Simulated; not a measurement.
The calculation used DFT PBE, scalar-relativistic, plane waves, PAW, and for the lanthanide a 4f-in-core norm-conserving potential. All cells share a 690 eV cutoff and Γ-centred k meshes spaced about 0.3 Å⁻¹ or finer (0.25 for metals, 2π included). No spin polarisation.

All energies are static (0 K, no zero-point motion).

Two relaxed structures of Tb2Tl:

A.

Space group P4/nmm:1 (No. 129). a = 4.625 Å, b = 4.625 Å, c = 8.360 Å, α = 90.00°, β = 90.00°, γ = 90.00°
| atom | site | symmetry | x | y | z |
| --- | --- | --- | --- | --- | --- |
| Tb | 2c | 4mm | 0.0000 | 0.5000 | 0.3538 |
| Tb | 2a | -4m2 | 0.0000 | 0.0000 | 0.0000 |
| Tl | 2c | 4mm | 0.0000 | 0.5000 | 0.7261 |

B.

Space group Fm-3m (No. 225). a = 7.355 Å, b = 7.355 Å, c = 7.355 Å, α = 90.00°, β = 90.00°, γ = 90.00°
| atom | site | symmetry | x | y | z |
| --- | --- | --- | --- | --- | --- |
| Tb | 8c | -43m | 0.2500 | 0.7500 | 0.7500 |
| Tl | 4a | m-3m | 0.0000 | 0.0000 | 0.0000 |

Task: Which is lower in energy, and by how much?

Result: A is lower, by 173 meV/atom. A has the Cu2Sb type, space group P4/nmm (No. 129), 29.8 Å³/atom and no gap on its mesh; B has the fluorite type, space group Fm-3m (No. 225), 33.2 Å³/atom and no gap. Counting all near atoms (those within 1.25 times the shortest distance at each site; a plus sign parts nearer from farther groups; a slash parts the counts of unlike sites), A has Tb 5+4/8+4, Tl 9 and B has Tb 4+6, Tl 8. The denser one is the lower, and pressure would at first widen the difference. In A, Tb on a site of symmetry 4mm is surrounded by 1 Tl at 3.11 Å, 4 Tl at 3.34 Å, 4 Tb at 3.75 Å and 4 Tb at 4.08 Å; around Tb on a site of symmetry -4m2 lie 4 Tl at 3.25 Å, 4 Tb at 3.27 Å and 4 Tb at 3.75 Å; Tl has 9 Tb at 3.11–3.34 Å. In B, around Tb lie 4 Tl at 3.18 Å and 6 Tb at 3.68 Å; Tl has 8 Tb at 3.18 Å. Both come from trial cells of a structure search. A cell as deposited in COD, relaxed alike to Ni2In type, P6_3/mmc, lies 48 meV/atom below the lower of the two.

Spin–orbit coupling, which can matter for Tl, is left out. A has imaginary phonons (to 55i cm⁻¹ on its k mesh, which matters in a metal), so it may be a saddle point. A kick in its own cell came back all the same. Other cells relaxed within their symmetry can be saddle points.

The lanthanide is trivalent by construction, without f bands, f moments or other valences.

Wall times, where recorded: PBE cell relaxation (3 runs, 3 to 6 atoms), 70 s to 7.9 min each on one thread; PBE phonon run, 28 min on 3 threads. They ran on Intel Xeon at 2.5 GHz (Skylake/Cascade Lake). Launch command of the longest: `dft run input.yaml --threads 3 --pin off --max-ram 8448MiB --backend cpu --events-out ev --progress --plain --runs-dir out`. This isn't a like-for-like benchmark. The hosts were shared with other jobs. The program was a development build.
